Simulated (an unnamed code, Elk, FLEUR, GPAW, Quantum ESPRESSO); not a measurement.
Fitting the PBEsol energy curve of Ag

```
Ag
1.0
     0.00000    2.04275    2.04275
     2.04275    0.00000    2.04275
     2.04275    2.04275    0.00000
Ag
1
Direct
  0.00000 0.00000 0.00000
```

The cell was scaled at fixed shape and fractions and run with the unnamed code, all-electron LAPW, scalar-relativistic; PBEsol, k mesh 11 × 11 × 11 on the cell of 1 atom, fermi-dirac occupations of 0.05 eV, no spin polarisation, no spin-orbit coupling. Energies are those that the program minimises, any entropy of the smearing included. For a metal such a mesh isn't converged to the digits shown.

```csv
V (Å³/atom),energy over the lowest row (meV/atom)
16.0252,8.07
16.3662,1.13
16.7071,0.00
17.0481,3.93
17.3890,12.23
17.7300,?
18.0710,39.61
```

Question: Fit the third-order Birch-Murnaghan form, give V0, B0 and B′, and predict the energy left open.

Answer: With y = (V0/V)^(2/3), E = E0 + (9 V0 B0/16) [(y - 1)³ B′ + (y - 1)² (6 - 4y)]. Least squares through the rows shown give V0 = 16.6061 Å³/atom, E0 = -0.22 meV, B0 = 120.4 GPa (1 eV/Å³ = 160.218 GPa) and B′ = 6.00, with a largest miss of 0.02 meV. At V = 17.7300 the form with these constants gives 24.31 meV; the run gave 24.30 meV an atom. Other set-ups at this level, from all their volumes (Å³/atom, GPa): Elk, all-electron APW+lo, large basis: V0 16.596, B0 120.2; FLEUR, all-electron, FLAPW: V0 16.604, B0 120.6; GPAW, PAW data sets generated for this functional: V0 16.615, B0 119.3; Quantum ESPRESSO, PseudoDojo 0.4 SR PBEsol stringent: V0 16.618, B0 120.4. Measured volume: 17.05 Å³/atom at 293.15 K (a printed reference work), so the fit lies -2.6 % from it. The runs are for a static lattice.

Wall times, where recorded: PBEsol equation of state in the unnamed code, 26 s on one thread. Each time covers all that its run computed. The hosts were shared, and the unnamed code was a development build. Quantum ESPRESSO was version 7.5.
